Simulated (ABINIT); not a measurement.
Here is an ABINIT 10.8.3 (patched build) calculation.

run.abi

```
# Pseudopotentials
pp_dirpath "./"
pseudos "Se.GGA_PBE-JTH.xml, Ti.GGA_PBE-JTH.xml"

# Structure
acell 6.6820715767 6.6820715767 11.3459156523
rprim
     1.0000000000     0.0000000000     0.0000000000
    -0.5000000000     0.8660254038     0.0000000000
     0.0000000000     0.0000000000     1.0000000000
ntypat 2
znucl 34 22
natom 3
typat 1 1 2
xred
     0.6666666667     0.3333333333     0.7448000000
     0.3333333333     0.6666666667     0.2552000000
     0.0000000000     0.0000000000     0.0000000000

# Plane-wave basis
ecut 10.0
pawecutdg 20.0

# k points
kptopt 4
ngkpt 7 7 4
nshiftk 1
shiftk 0.0 0.0 0.0

# Exchange and correlation
ixc 11

# Bands and occupations
nband 32
occopt 3
tsmear 0.05 eV

# Spin
nspinor 2
nspden 1
pawspnorb 1

# SCF cycle
nstep 100
tolvrs 1.0e-9

# Output
iomode 3
prtwf 0
prtden 0
prteig 0
prtebands 0
enunit 2
```

Potentials or basis: JTH PAW PBE v2.0.

Launch:

```console
$ abinit run.abi > log 2>&1
```

(1) Predict the band gap on the k mesh.

(2) Predict the largest force.

## Answers

(1) none (metal or under the smearing width).

(2) 0.095 eV/Å.

Time and hardware: the PBE single point with spin-orbit coupling behind this (3 atoms in its input) took 67 s of wall time on one thread of Arm Neoverse V1. The host was shared, so the time is rough.
